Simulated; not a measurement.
A 3-atom cell of CaO2 (I4/mmm) from a materials database, relaxed with r2SCAN, was run in a plane-wave code under altered settings. All numbers are computed, without spin polarisation but where a row says otherwise.

```
CELL_PARAMETERS angstrom
-1.63423 1.63423 3.36688
1.63423 -1.63423 3.36688
1.63423 1.63423 -3.36688
ATOMIC_POSITIONS crystal
Ca 0.50000 0.50000 0.00000
O 0.88899 0.88899 0.00000
O 0.11101 0.11101 0.00000
```

The base run's other keys:
```yaml
kpoints:
  mp_grid: { grid: [6, 6, 6] }
hamiltonian:
  xc: hse06
scf:
  occupations: { method: fixed }
  n_extra_bands: 4
```

It takes 14 iterations with 719 plane waves at 420 eV and 30 k points, and leaves a mean stress of -0.22 GPa. The gap over this mesh is 5.048 eV. It ran on 4 threads of Arm Neoverse V2, on a shared host.

Outcomes, with energy and stress as changes against the base:

| setting | outcome | ΔF (meV/atom) | Δ mean stress (GPa) | gap on the mesh (eV) | iterations | wall time |
| --- | --- | --- | --- | --- | --- | --- |
| PBE hybrid, exx coeff 0.2, omega 0.5 1/Å | converged | – | +1.2 | 4.067 | 13 | 8.3 s |
| PBE hybrid, exx coeff 0.75, omega 0.1 1/Å | converged | – | -7.6 | 10.269 | 24 | 11 s |
| PBE hybrid, exx coeff 0.5, omega 0.1 1/Å | converged | – | -3.9 | 7.815 | 19 | 9.7 s |
| PBE hybrid, exx coeff -0.2, omega 0.5 1/Å | refused | – | – | – | – | 0.02 s |
| scf.eigensolver.kind: dense | converged | 0.0 | 0.0 | 5.048 | 13 | 34 s |

A dash marks a value that wasn't obtained or can't be compared. Stress is positive in compression. The base took 8.4 s.

- PBE hybrid, exx coeff 0.2, omega 0.5 1/Å. That is 20 % exact exchange, screened with ω = 0.5 1/Å, against HSE06's 25 % screened at 0.208 1/Å. The mean stress moves by +1.2 GPa and the gap on the mesh by -0.981 eV (to 4.067). Totals of different functionals aren't comparable.
- PBE hybrid, exx coeff 0.75, omega 0.1 1/Å. That is 75 % exact exchange, screened with ω = 0.1 1/Å, against HSE06's 25 % screened at 0.208 1/Å. The mean stress moves by -7.6 GPa and the gap on the mesh by +5.221 eV (to 10.269). Totals of different functionals aren't comparable. The program warns that on this mesh the truncation of the exchange isn't bounded, so part of the change can be an error of the mesh.
- PBE hybrid, exx coeff 0.5, omega 0.1 1/Å. That is 50 % exact exchange, screened with ω = 0.1 1/Å, against HSE06's 25 % screened at 0.208 1/Å. The mean stress moves by -3.9 GPa and the gap on the mesh by +2.767 eV (to 7.815). Totals of different functionals aren't comparable. The program warns that on this mesh the truncation of the exchange isn't bounded, so part of the change can be an error of the mesh.
- PBE hybrid, exx coeff -0.2, omega 0.5 1/Å. It is rejected at once. Error: invalid value for `hamiltonian.xc.exx.coeff`: must be finite and in (0, 1]; got -0.2

Within 1 meV an atom, 0.1 GPa and 0.005 eV of the base stay: scf.eigensolver.kind: dense.

The program warns that its thresholds are loose for a hybrid's stress.

The meshes of the hybrids are coarse, so their gaps aren't converged to the digits shown.
